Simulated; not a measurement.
**TaSe2: all-electron results**

```yaml
crystal:
  lattice:
    - [3.43000, 0.00000, 0.00000]
    - [-1.71500, 2.97047, 0.00000]
    - [0.00000, 0.00000, 12.71000]
  atoms:
    - { symbol: Ta, position: [0.00000, 0.00000, 0.25000] }
    - { symbol: Ta, position: [0.00000, 0.00000, 0.75000] }
    - { symbol: Se, position: [0.33333, 0.66667, 0.11800] }
    - { symbol: Se, position: [0.66667, 0.33333, 0.61800] }
    - { symbol: Se, position: [0.33333, 0.66667, 0.38200] }
    - { symbol: Se, position: [0.66667, 0.33333, 0.88200] }
```

Atom numbers follow the list: Ta1, Ta2, Se3, Se4, Se5, Se6.

The cell is COD entry 2310532, as deposited and not checked against the literature; nothing was relaxed.

No spin–orbit coupling, which matters for the heavy atoms here.

Methods: DFT, PBE, all-electron LAPW, scalar-relativistic; DFT, PBE, PAW with the program's default frozen-core files, scalar-relativistic.

For LAPW: a Γ-centred 7×7×2 k mesh, Fermi–Dirac smearing of 0.02 eV, basis error target 1 meV/atom, no spin polarisation; the mesh is coarse along some axis. PAW takes a cutoff of 420 eV at this cell. The runs share mesh, smearing and spin set-up. Values come from LAPW unless marked.

- Pressure at this cell: 3.14 GPa
- Band gap: none: bands cross the Fermi level, a metal
- Stress xx, yy, zz (compression positive): 3.12, 3.12, 3.18 GPa
- Largest force: 0.00149 Ha/bohr on Se3
- Density of states at the Fermi level (0.2 eV bin): 6.11 states/eV per cell
- Löwdin charges (with 0.36 e of the cell spilling out of the atomic basis, so their sizes and signs hang on that basis): Ta1 0.46, Se3 -0.14 e
- Bader charges (from the PAW run): Ta1 +1.51, Se3 -0.76 e
- Volume per atom: 21.58 Å³

Run times: of two timed runs behind this (inputs of 6 atoms), the shorter took 40 s of wall time and the longer 69 s, on 2 threads (processor not recorded). The program was a development build.
